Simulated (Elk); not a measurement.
## Magneto-optics of FePt3 (Pm-3m)

```
CELL_PARAMETERS angstrom
3.86400 0.00000 0.00000
0.00000 3.86400 0.00000
0.00000 0.00000 3.86400
ATOMIC_POSITIONS crystal
Fe 0.00000 0.00000 0.00000
Pt 0.00000 0.50000 0.50000
Pt 0.50000 0.00000 0.50000
Pt 0.50000 0.50000 0.00000
```

Geometry: a structure as deposited in COD; nothing is relaxed.

Functional, mesh and filling: LDA, 7×7×7 k mesh, Fermi–Dirac smearing of 0.05 eV. Elk is version 11.2.3 with local patches, all-electron APW+lo. Site moments are integrated in spheres about the atoms. Seed fields start moments on Fe1↑, Pt2↑, Pt3↑, Pt4↑.

Spin–orbit coupling is on, with moments along z. The ground state is converged again, to looser thresholds, on a 10×10×10 mesh, where the moments are read and the optical conductivity of independent particles is summed with a Lorentzian width of 0.4 eV and a Drude term of the same width. θ + iε = −σxy/(σxx √(1 + 4πiσxx/ω)) for light along z, polarised along x, and the spin magnetisation along +z, which has the majority spins' angular momentum along −z.

```csv
ħω (eV),rotation θ (°),ellipticity ε (°),Re σxx (10¹⁵ s⁻¹),ω Im σxy (10³⁰ s⁻²)
0.40,-0.013,+0.114,10.27,-0.028
0.60,-0.060,+0.194,8.80,+0.037
0.80,-0.157,+0.238,7.92,+0.178
1.00,-0.260,+0.215,7.53,+0.336
1.20,-0.321,+0.143,7.49,+0.481
1.40,-0.321,+0.064,7.56,+0.568
1.60,-0.287,+0.020,7.64,+0.586
1.80,-0.245,-0.007,7.64,+0.566
2.00,-0.175,-0.007,7.46,+0.431
2.20,-0.111,+0.063,7.09,+0.262
2.39,-0.115,+0.166,6.60,+0.272
2.59,-0.172,+0.247,6.12,+0.421
2.79,-0.254,+0.298,5.72,+0.604
2.99,-0.352,+0.313,5.42,+0.802
3.19,-0.438,+0.291,5.17,+0.957
3.39,-0.498,+0.255,4.92,+1.038
3.59,-0.543,+0.240,4.71,+1.083
3.79,-0.620,+0.231,4.54,+1.182
3.99,-0.713,+0.186,4.41,+1.310
4.19,-0.800,+0.114,4.30,+1.428
4.39,-0.882,+0.016,4.18,+1.532
4.59,-0.953,-0.123,4.04,+1.596
4.79,-0.974,-0.313,3.91,+1.571
4.99,-0.900,-0.514,3.79,+1.408
5.19,-0.736,-0.646,3.68,+1.138
5.39,-0.552,-0.660,3.59,+0.865
5.59,-0.467,-0.566,3.54,+0.751
5.79,-0.520,-0.536,3.53,+0.849
5.99,-0.553,-0.638,3.53,+0.957
6.19,-0.473,-0.761,3.54,+0.944
6.39,-0.347,-0.816,3.59,+0.883
6.59,-0.227,-0.827,3.68,+0.829
6.78,-0.127,-0.817,3.80,+0.779
6.98,-0.020,-0.808,3.92,+0.703
```

Task: What spin and orbital moments go with this spectrum?

Result: Site moments (μB): Fe1 3.03, Pt2 0.31, Pt3 0.31, Pt4 0.31. Cell moment 4.05 μB. Orbital moments in the spheres (μB, signed like the spin moments): Fe1 +0.067, Pt2 +0.044, Pt3 +0.044, Pt4 +0.050.

Elk makes no search for lower states. An unnamed-code run of the same cell ends with similar spin moments, but no second code checked the orbital moments or the optical spectrum, which moves with the basis, the empty states and the mesh. Elk adds the coupling by second variation, which makes splittings of heavy p states low. None of this fixes the real material's magnetic order: only patterns that fit the cell were computed, at zero temperature, with a functional that can overstate moments.

The Elk run behind this (4 atoms in its input) took 23 min on 2 threads of Intel Xeon 6975P-C (Granite Rapids). Launch command: `OMP_NUM_THREADS=2 elk`. The host was shared, so the time is rough.
